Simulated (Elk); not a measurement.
HoIr: computed DOS

```
CELL_PARAMETERS angstrom
3.38994 0.00000 0.00000
0.00000 3.38994 0.00000
0.00000 0.00000 3.38994
ATOMIC_POSITIONS crystal
Ho 0.00000 0.00000 0.00000
Ir 0.50000 0.50000 0.50000
```

The cell is the one relaxed in the Materials Project (mp-11476), not relaxed further here; entries there can be hypothetical.

Where the f shell is localised, expect the real compound to differ from this run without U.

Runs of this kind can end on a higher state of the open shell or of the magnetic order, so this needn't be the ground state of the method.

No spin–orbit coupling, which matters for the heavy atoms here.

Computed with Elk 11.2.3 with local patches, DFT, PBE, all-electron APW+lo, Dirac cores, scalar-relativistic bands.

The runs use a Γ-centred 10×10×10 k mesh, Fermi–Dirac smearing of 0.0272 eV, R·Kmax = 8 on the mean sphere radius, lmax = 10, spin-polarised from start moments Ho1 up, ending with a cell moment of 3.71 μB; no run of a second program bears this one out, and levels, gaps and moments can depend on Elk's basis and start.

States per eV and cell, averaged over 0.4 eV, from -5.9 to 3.9 eV, with energies (bin centres) from the Fermi level; empty bins are left out. The partial columns, the largest 4 alone, are parts inside the muffin-tin spheres by angular momentum, or the part between the spheres (interstitial), summed over atoms of an element and both spins.

| E (eV) | spin-up | spin-down | Ho f | Ir d | interstitial | Ho d |
| --- | --- | --- | --- | --- | --- | --- |
| -5.8 | 0.10 | 0.08 | 0.00 | 0.00 | 0.09 | 0.00 |
| -5.4 | 0.13 | 0.11 | 0.00 | 0.01 | 0.12 | 0.00 |
| -5.0 | 0.19 | 0.16 | 0.00 | 0.02 | 0.17 | 0.01 |
| -4.7 | 0.46 | 0.37 | 0.01 | 0.14 | 0.35 | 0.05 |
| -4.3 | 0.78 | 0.68 | 0.06 | 0.33 | 0.57 | 0.10 |
| -3.9 | 2.89 | 0.94 | 1.75 | 0.86 | 0.74 | 0.15 |
| -3.5 | 7.82 | 1.48 | 6.34 | 1.58 | 0.94 | 0.18 |
| -3.1 | 3.65 | 1.48 | 2.42 | 1.49 | 0.81 | 0.17 |
| -2.7 | 5.26 | 1.53 | 3.71 | 1.82 | 0.83 | 0.22 |
| -2.3 | 4.40 | 2.21 | 2.76 | 2.66 | 0.79 | 0.26 |
| -2.0 | 2.38 | 2.52 | 0.80 | 2.97 | 0.75 | 0.21 |
| -1.6 | 2.23 | 2.06 | 0.55 | 2.71 | 0.67 | 0.16 |
| -1.2 | 1.61 | 1.23 | 0.59 | 1.48 | 0.47 | 0.09 |
| -0.8 | 0.84 | 3.87 | 3.47 | 0.72 | 0.32 | 0.07 |
| -0.4 | 0.46 | 4.11 | 3.45 | 0.66 | 0.26 | 0.07 |
| 0.0 | 0.32 | 3.94 | 3.37 | 0.45 | 0.24 | 0.07 |
| 0.4 | 0.35 | 4.75 | 4.22 | 0.41 | 0.25 | 0.08 |
| 0.7 | 0.49 | 2.05 | 1.66 | 0.39 | 0.25 | 0.09 |
| 1.1 | 0.61 | 1.02 | 0.57 | 0.38 | 0.32 | 0.16 |
| 1.5 | 0.74 | 0.69 | 0.09 | 0.38 | 0.44 | 0.26 |
| 1.9 | 0.72 | 0.69 | 0.04 | 0.34 | 0.46 | 0.34 |
| 2.3 | 0.91 | 0.68 | 0.03 | 0.35 | 0.52 | 0.47 |
| 2.7 | 1.03 | 0.94 | 0.02 | 0.41 | 0.65 | 0.65 |
| 3.1 | 1.03 | 0.96 | 0.02 | 0.36 | 0.65 | 0.74 |
| 3.4 | 0.92 | 0.90 | 0.02 | 0.26 | 0.59 | 0.75 |
| 3.8 | 0.64 | 0.82 | 0.02 | 0.17 | 0.46 | 0.66 |

**Question.** Which of the resolved shells contributes most within 0.3 eV of the Fermi level?

**Answer.** Ho f, with 81 % of all states there; Ir d follows with 9 %.

**Question.** Where is the centre of the filled Ho f states between -15 eV and the top of the filled states?

**Answer.** -2.26 eV from the Fermi level.

Timing: the Elk run behind this (2 atoms in its input) needed 9.9 min of wall time on one thread (processor not recorded).
